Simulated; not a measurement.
# YNiC2: the cost of one run

Method: DFT PBE, scalar-relativistic, plane waves, PAW.

### Step 1. The system as given

The structure is orthorhombic, space group Amm2 (No. 38). The conventional cell has a = 3.611 Å, b = 4.486 Å, c = 5.982 Å, α = 90.00°, β = 90.00°, γ = 90.00°. Y (site symmetry mm2) has 8 C at 2.64 to 2.67 Å and 6 Ni at 2.95 Å as nearest neighbours. Ni (site symmetry mm2) is surrounded by 4 C at 1.93 to 1.98 Å. C (site symmetry m) has 1 C at 1.37 Å and 2 Ni at 1.93 to 1.98 Å as nearest neighbours.

Structure file:

```
Y Ni C
1.0
     3.61052    0.00000    0.00000
     0.00000    2.24280    2.99123
     0.00000   -2.24280    2.99123
Y Ni C
1 1 2
Direct
  0.00000 0.00314 0.00314
  0.50000 0.61343 0.61343
  0.50000 0.45584 0.15059
  0.50000 0.15059 0.45584
```

The structure rests on an entry of the Materials Project (structure only); cell or positions may have been set otherwise for this series.

### Step 2. Relaxing cell and atoms: YNiC2, no spin

The input, input.yaml:

```yaml
crystal:
  lattice:
    - [3.61051776, 0.0, 0.0]
    - [0.0, 2.24279581, 2.99123466]
    - [0.0, -2.24279581, 2.99123466]
  atoms:
    - { symbol: "Y", position: [0.0, 0.00313647, 0.00313647] }
    - { symbol: Ni, position: [0.5, 0.61343209, 0.61343209] }
    - { symbol: C, position: [0.5, 0.45584038, 0.15059106] }
    - { symbol: C, position: [0.5, 0.15059106, 0.45584038] }
scf:
  occupations: { method: methfessel_paxton, width: 0.1 }
output:
  forces: true
  stress: true
  eigenvalues: true
  write_density: true
  write_potential: true
  elf: true
  volumetric_format: npy
hamiltonian:
  xc: pbe
relax:
  f_tol: 0.002
  adjacent_minimum: "off"
  cell: { stress_tol: 0.05 }
kpoints:
  mp_grid: { grid: [12, 12, 12] }
```

Started as:

```console
dft run input.yaml --threads 8 --pin off --max-ram 24576MiB --backend cpu --events-out ev --progress --plain --runs-dir out
```

Q: Estimate wall time and peak memory on 8 threads of Intel Xeon Platinum 8488C (Sapphire Rapids), shared host.

About 24 s, with a peak of 0.79 GiB.
